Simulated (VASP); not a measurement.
# HfB (Fm-3m) in VASP: a series of runs

The runs below take HfB through single point, with PBE.

All numbers are computed with VASP 6.6.1; they aren't measurements. Logs are shortened: lines on timing, memory, paths and dates and some standing lists are left out, and cuts for length are marked.

## 1. The structure

The structure is cubic, space group Fm-3m (No. 225). Conventional cell: a = 4.620 Å, b = 4.620 Å, c = 4.620 Å, α = 90.00°, β = 90.00°, γ = 90.00°. Hf (site symmetry m-3m) is surrounded by 6 B at 2.31 Å. Around B (site symmetry m-3m) lie 6 Hf at 2.31 Å.

## 2. Single point, PBE

Input file INCAR:

```
SYSTEM = HfB
  PREC = Accurate
  ENCUT = 460
  EDIFF = 1E-7
  ISMEAR = -1
  SIGMA = 0.2
  LREAL = .FALSE.
  LASPH = .TRUE.
  NELM = 100
  ALGO = Normal
  ISIF = 2
  LWAVE = .FALSE.
  LCHARG = .FALSE.
  GGA = PE
  ADDGRID = .FALSE.
```

Input file KPOINTS:

```
Automatic mesh
0
G
  15 15 15
  0 0 0
```

Input file POSCAR:

```
HfB
1.0
    0.0000000000      2.3100000000      2.3100000000
    2.3100000000      0.0000000000      2.3100000000
    2.3100000000      2.3100000000      0.0000000000
Hf B
1 1
Direct
    0.5000000000      0.5000000000      0.5000000000
    0.0000000000      0.0000000000      0.0000000000
```

Potentials or basis: VASP PAW PBE potentials, release 64 (Hf_pv, B_s).

The run is started by

```
$ cat potpaw_PBE.64/Hf_pv/POTCAR potpaw_PBE.64/B_s/POTCAR > POTCAR
$ mpirun -np 1 vasp_std > vasp.out
```

OUTCAR:

```text
SYSTEM = HfB
   PREC = Accurate
   ENCUT = 460
   EDIFF = 1E-7
   ISMEAR = -1
   LREAL = .FALSE.
   LASPH = .TRUE.
   NELM = 100
   ISIF = 2
   GGA = PE

 Found    120 irreducible k-points:

 Following reciprocal coordinates:
            Coordinates               Weight
  0.000000  0.000000  0.000000      1.000000
  0.066667  0.000000  0.000000      8.000000
  0.133333  0.000000  0.000000      8.000000
  0.200000  0.000000  0.000000      8.000000
  0.266667  0.000000  0.000000      8.000000
  0.333333  0.000000  0.000000      8.000000
   k-points           NKPTS =    120   k-points in BZ     NKDIM =    120   number of bands    NBANDS=     10
   number of dos      NEDOS =    301   number of ions     NIONS =      2
   total plane-waves  NPLWV =  13824
   dimension x,y,z NGX =    24 NGY =   24 NGZ =   24
   dimension x,y,z NGXF=    48 NGYF=   48 NGZF=   48
   ions per type =               1   1
   NGX,Y,Z   is equivalent  to a cutoff of  12.21, 12.21, 12.21 a.u.
   NGXF,Y,Z  is equivalent  to a cutoff of  24.43, 24.43, 24.43 a.u.
 SYSTEM =  HfB
   PREC   = accura    normal or accurate (medium, high low for compatibility)
   ISTART =      0    job   : 0-new  1-cont  2-samecut
   ICHARG =      2    charge: 1-file 2-atom 10-const
   ISPIN  =      1    spin polarized calculation?
   LNONCOLLINEAR =      F non collinear calculations
   LSORBIT =      F    spin-orbit coupling
   LASPH  =      T    aspherical Exc in radial PAW
   ENCUT  =  460.0 eV  33.81 Ry    5.81 a.u.   5.71  5.71  5.71*2*pi/ulx,y,z
   NELM   =    100;   NELMIN=  2; NELMDL= -5     # of ELM steps
   EDIFF  = 0.1E-06   stopping-criterion for ELM
   LREAL  =      F    real-space projection
   EDIFFG = 0.1E-05   stopping-criterion for IOM
   NSW    =      0    number of steps for IOM
   IBRION =     -1    ionic relax: 0-MD 1-quasi-New 2-CG
   NFREE  =      0    steps in history (QN), initial steepest desc. (CG)
   ISIF   =      2    stress and relaxation
   ISYM   =      2    0-nonsym 1-usesym 2-fastsym
   POTIM  = 0.5000    time-step for ionic-motion
   TEBEG  =    0.0;   TEEND  =   0.0 temperature during run
   PSTRESS=    0.0 pullay stress
   NELECT =      13.0000    total number of electrons
   NUPDOWN=      -1.0000    fix difference up-down
   EMIN   =  10.00;   EMAX   =-10.00  energy-range for DOS
   EFERMI =   0.00;   METHOD = LEGACY
   ISMEAR =    -1;   SIGMA  =   0.20  broadening in eV -4-tet -1-fermi 0-gaus
   EFERMI_NEDOS =   21; number of points for ismear=-14 and -15
   IALGO  =     38    algorithm
   IMIX   =      4    mixing-type and parameters
     AMIX     =   0.40;   BMIX     =  1.00
     AMIX_MAG =   1.60;   BMIX_MAG =  1.00
  volume/ion in A,a.u.               =      12.33        83.18
  Fermi-wavevector in a.u.,A,eV,Ry     =   1.322617  2.499383 23.800871  1.749315
  Thomas-Fermi vector in A             =   2.452285
   LORBIT       =      0    0 simple, 1 ext, 2 COOP (PROOUT), +10 PAW based schemes
   GGA     = PE    functional components
   LHFCALC =     F    Hartree Fock is set to
   AEXX    =    0.0000 exact exchange contribution
   IVDW    =     0    specifies the selected vdW correction
   LEPSILON=     F    determine dielectric tensor
   LRPA    =     F    only Hartree local field effects (RPA)
 non-spin polarized calculation
  energy-cutoff  :      460.00
  volume of cell :       24.65
 maximum number of plane-waves:       564
   NGX = 11   NGY = 11   NGZ = 11

 number of electron      13.0000002 magnetization

 Free energy of the ion-electron system (eV)
  ---------------------------------------------------
  ext. energy  EPLUGINS =         0.00000000
  ---------------------------------------------------
  free energy    TOTEN  =       -17.21696440 eV

  energy without entropy =      -17.07981171  energy(sigma->0) =      -17.14838805

 E-fermi :   5.8009     XC(G=0): -12.2674

 val. band max:        5.7778633728   @ k =   0.2667   0.2667   0.0000
 cond. band min:       5.8148317915   @ k =  -0.2000   0.0667   0.0000
 fundamental gap:      0.0369684187
 Fermi energy:         5.8009120515

 k-point     1 :       0.0000    0.0000    0.0000
  band No.  band energies     occupation
      1     -22.5690      2.00000
      2     -22.5690      2.00000
      3     -22.5690      2.00000
      4      -3.8443      2.00000
      5       7.9320      0.00005
      6       7.9320      0.00005
      7       7.9320      0.00005
      8       9.6876      0.00000
      9       9.6876      0.00000
     10       9.6876      0.00000

 k-point     2 :       0.0667    0.0000    0.0000
  band No.  band energies     occupation
      1     -22.6029      2.00000
      2     -22.5725      2.00000
      3     -22.5725      2.00000
      4      -3.7148      2.00000
      5       7.4632      0.00049
      6       7.8394      0.00007
      7       7.8394      0.00007
      8       8.8034      0.00000
      9       8.8034      0.00000
     10       9.9469      0.00000

 k-point     3 :       0.1333    0.0000    0.0000
  band No.  band energies     occupation
      1     -22.6975      2.00000
      2     -22.5821      2.00000
      3     -22.5821      2.00000
      4      -3.3384      2.00000
      5       6.5263      0.05183
      6       7.1397      0.00247
      7       7.1397      0.00247
      8       8.7534      0.00000
      9       8.7534      0.00000
     10      10.3296      0.00000

 k-point     4 :       0.2000    0.0000    0.0000
  band No.  band energies     occupation
      1     -22.8337      2.00000
      2     -22.5962      2.00000
      3     -22.5962      2.00000
      4      -2.7494      2.00000
      5       5.4944      1.64472
      6       6.2691      0.17558
      7       6.2691      0.17558
      8       9.2443      0.00000
      9       9.2443      0.00000
     10      10.6465      0.00000

 k-point     5 :       0.2667    0.0000    0.0000
  band No.  band energies     occupation
      1     -22.9857      2.00000
      2     -22.6124      2.00000
      3     -22.6124      2.00000
      4      -1.9991      2.00000
      5       4.4825      1.99726
      6       5.5276      1.59362
      7       5.5276      1.59362
      8       9.9593      0.00000
      9       9.9593      0.00000
     10      10.9812      0.00000

 k-point     6 :       0.3333    0.0000    0.0000
  band No.  band energies     occupation
      1     -23.1269      2.00000
      2     -22.6277      2.00000
      3     -22.6277      2.00000
      4      -1.1494      2.00000
      5       3.5255      1.99998
      6       4.9587      1.97078
      7       4.9587      1.97078
      8      10.7994      0.00000
      9      10.7994      0.00000
     10      11.4467      0.00000

 [... further k-points ...]

------------------------ aborting loop because EDIFF is reached ----------------------------------------

  FORCE on cell =-STRESS in cart. coord.  units (eV):
  Direction    XX          YY          ZZ          XY          YZ          ZX
  --------------------------------------------------------------------------------------
  -------------------------------------------------------------------------------------
  Total        4.7782676      4.7782676      4.7782676      0.0000000     -0.0000000      0.0000000
  in kB      310.5382603    310.5382603    310.5382603      0.0000000     -0.0000000      0.0000000
  external PRESSURE =     310.5382603 kB  Pullay stress =       0.0000000 kB

 VOLUME and BASIS-vectors are now :
 -----------------------------------------------------------------------------
  energy-cutoff  :      460.00
  volume of cell :       24.65
      direct lattice vectors                 reciprocal lattice vectors
     0.000000000  2.310000000  2.310000000    -0.216450216  0.216450216  0.216450216
     2.310000000  0.000000000  2.310000000     0.216450216 -0.216450216  0.216450216
     2.310000000  2.310000000  0.000000000     0.216450216  0.216450216 -0.216450216

 POSITION                                       TOTAL-FORCE (eV/Angst)
 -----------------------------------------------------------------------------------
      2.31000      2.31000      2.31000         0.000000      0.000000      0.000000
      0.00000      0.00000      0.00000        -0.000000     -0.000000     -0.000000
 -----------------------------------------------------------------------------------
    total drift:                                0.000000     -0.000000      0.000000

  FREE ENERGIE OF THE ION-ELECTRON SYSTEM (eV)
  ---------------------------------------------------
  free  energy   TOTEN  =       -17.2169643992 eV

  energy  without entropy=      -17.0798117055  energy(sigma->0) =      -17.14838805
```

OSZICAR:

```text
N       E                     dE             d eps       ncg     rms          rms(c)
DAV:   1     0.100790981480E+02    0.10079E+02   -0.68283E+03  3270   0.115E+03
DAV:   2    -0.180184059573E+02   -0.28098E+02   -0.26722E+02  3752   0.312E+02
DAV:   3    -0.188925526675E+02   -0.87415E+00   -0.84326E+00  3812   0.369E+01
DAV:   4    -0.189003790431E+02   -0.78264E-02   -0.77862E-02  3530   0.213E+00
DAV:   5    -0.189004733899E+02   -0.94347E-04   -0.94223E-04  3750   0.214E-01    0.664E+01
DAV:   6    -0.172872290585E+02    0.16132E+01   -0.54415E+00  4026   0.357E+01    0.424E+01
DAV:   7    -0.172432935853E+02    0.43935E-01   -0.89147E-01  4194   0.106E+01    0.956E+00
DAV:   8    -0.172169747524E+02    0.26319E-01   -0.12004E-01  4064   0.498E+00    0.744E-01
DAV:   9    -0.172169615613E+02    0.13191E-04   -0.20549E-03  2900   0.424E-01    0.189E-01
DAV:  10    -0.172169652957E+02   -0.37344E-05   -0.81117E-05  4038   0.141E-01    0.196E-02
DAV:  11    -0.172169647308E+02    0.56488E-06   -0.28058E-06  3756   0.185E-02    0.906E-03
DAV:  12    -0.172169643589E+02    0.37194E-06   -0.82357E-07  3932   0.162E-02    0.206E-03
DAV:  13    -0.172169643992E+02   -0.40315E-07   -0.37721E-09  1764   0.733E-04
   1 F= -.17216964E+02 E0= -.17148388E+02  d E =-.137153E+00
```

stdout:

```text
POSCAR found type information on POSCAR HfB
 POSCAR found :  2 types and       2 ions
 scaLAPACK will be used
 LDA part: xc-table for (Slater+PW92), standard interpolation
 POSCAR, INCAR and KPOINTS ok, starting setup
 FFT: planning ... GRIDC
 FFT: planning ... GRID_SOFT
 FFT: planning ... GRID
 WAVECAR not read
 entering main loop
```

Run time: 8.7 s. Hardware: 1 thread of Intel Xeon 6975P-C (Granite Rapids), shared host; peak memory 0.16 GiB.

These settings aren't checked as converged: the numbers below hold their error.

What came out:

```yaml
Free_energy: -17.2170 eV
Pressure: 31.1 GPa
Band_gap_on_the_k_mesh: none (metal or under the smearing width)
```

Caveat: the pressure on the cell as given is tens of GPa.

## 3. Single point, PBE

INCAR is that of step 2.

KPOINTS is that of step 2.

Input file POSCAR:

```
HfB
1.0
    0.0000000000      2.3100000000      2.3100000000
    2.3100000000      0.0000000000      2.3100000000
    2.3100000000      2.3100000000      0.0000000000
Hf B
1 1
Direct
    0.5151560000      0.4972490000      0.5170180000
   -0.0078840000     -0.0130770000      0.0248910000
```

Potentials or basis: VASP PAW PBE potentials, release 64 (Hf_pv, B_s).

The run is started by

```
$ cat potpaw_PBE.64/Hf_pv/POTCAR potpaw_PBE.64/B_s/POTCAR > POTCAR
$ mpirun -np 1 vasp_std > vasp.out
```

It took 1.7 min on 1 thread of Intel Xeon 6975P-C (Granite Rapids), shared host; peak memory 0.51 GiB.

These settings aren't checked as converged: the numbers below hold their error.

What came out:

* Free energy: -17.1755 eV
* Pressure: 31.6 GPa
* Largest force: 0.986 eV/Å
* Band gap on the k mesh: none (metal or under the smearing width)

## 4. For comparison

An earlier run on the cell as given: functional PBE; potentials or basis VASP PAW PBE potentials, release 64 (Hf_pv, B); cutoff 520 eV; k mesh 10 × 10 × 10; occupations fermi-dirac, width 0.05 eV; no spin polarisation.

- Pressure: 30.5 GPa
- Band gap on the k mesh: none (metal or under the smearing width)
